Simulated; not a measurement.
**InTe: equation of state**

The task here is to estimate one member of a computed series from the others.

Program: an electronic-structure code. Level of theory: DFT PBEsol, scalar-relativistic. These are calculated values, not measurements.

## The system as given

The structure is cubic, space group Fm-3m (No. 225). Conventional cell: a = 5.770 Å, b = 5.770 Å, c = 5.770 Å, α = 90.00°, β = 90.00°, γ = 90.00°. Around In (site symmetry m-3m) lie 6 Te at 2.89 Å. Te (site symmetry m-3m) is surrounded by 6 In at 2.89 Å.

As a file:

```xyz
2
Lattice="0.0000 2.8850 2.8850 2.8850 0.0000 2.8850 2.8850 2.8850 0.0000" Properties=species:S:1:pos:R:3 pbc="T T T"
In    0.0000    0.0000    0.0000
Te    2.8850    2.8850    2.8850
```

Atoms are numbered in the order of the input: In1, Te2.

Set-up of the first run:

File input.yaml:

```yaml
crystal:
  lattice:
    - [0.0, 2.8460087338, 2.8460087338]
    - [2.8460087338, 0.0, 2.8460087338]
    - [2.8460087338, 2.8460087338, 0.0]
  atoms:
    - { symbol: In, position: [0.0, 0.0, 0.0] }
    - { symbol: Te, position: [0.5, 0.5, 0.5] }
kpoints:
  mp_grid: { grid: [10, 10, 10] }
  band_path:
    path:
      - [0.0, 0.0, 0.0]
      - [0.5, 0.0, 0.5]
      - [0.625, 0.25, 0.625]
      - [0.375, 0.375, 0.75]
      - [0.0, 0.0, 0.0]
      - [0.5, 0.5, 0.5]
      - [0.5, 0.25, 0.75]
      - [0.5, 0.0, 0.5]
    npoints: 5
scf:
  occupations: { method: fermi_dirac, width: 0.03 }
hamiltonian:
  xc: pbesol
  pseudopotentials: { kind: all_electron, lapw: { basis_error: 0.0005 } }
output:
  forces: true
  stress: true
  eigenvalues: true
```

Run with:

```
$ dft run input.yaml --threads 1 --pin off --max-ram 3072MiB --backend cpu --events-out ev --progress --plain --runs-dir out
```

Among the steps run: Volume × 0.96, LAPW; Volume × 0.96, PAW; Volume × 0.96, crystal datasets; Volume × 0.99, LAPW; Volume × 0.99, PAW; Volume × 0.99, crystal datasets; Volume × 1.02, LAPW; Volume × 1.02, PAW; Volume × 1.02, crystal datasets; Volume × 1.06, LAPW; Volume × 1.06, PAW; Volume × 1.06, crystal datasets.

One table of the session follows, with a row left open; its other results are not shown here.

It belongs to the step «Fits». 

```
          method  volume (Å³/atom)  pressure (GPa)
            LAPW            23.052           20.91
            LAPW            23.772           16.84
            LAPW            24.493           13.35
            LAPW            25.453            9.47
             PAW            23.052               ?
             PAW            23.772           16.82
             PAW            24.493           13.33
             PAW            25.453            9.46
crystal datasets            23.052           20.91
crystal datasets            23.772           16.84
crystal datasets            24.493           13.34
crystal datasets            25.453            9.47
```

Q: Estimate the row for PAW, 23.052 from the others.

The run gave: pressure (GPa): 20.89. In the column «pressure (GPa)» it lies between crystal datasets, 23.772 (16.84) and LAPW, 23.052 (20.91).

To keep in mind: Warnings in the runs' records: gradients without spin orbit, crystal datasets made.

Timing: 12 timed runs behind this (inputs of 2 atoms) took 4.3 to 17 s of wall time each (median 5.7 s), on one thread of Arm Neoverse V2. The hosts were shared, and the program was a development build.
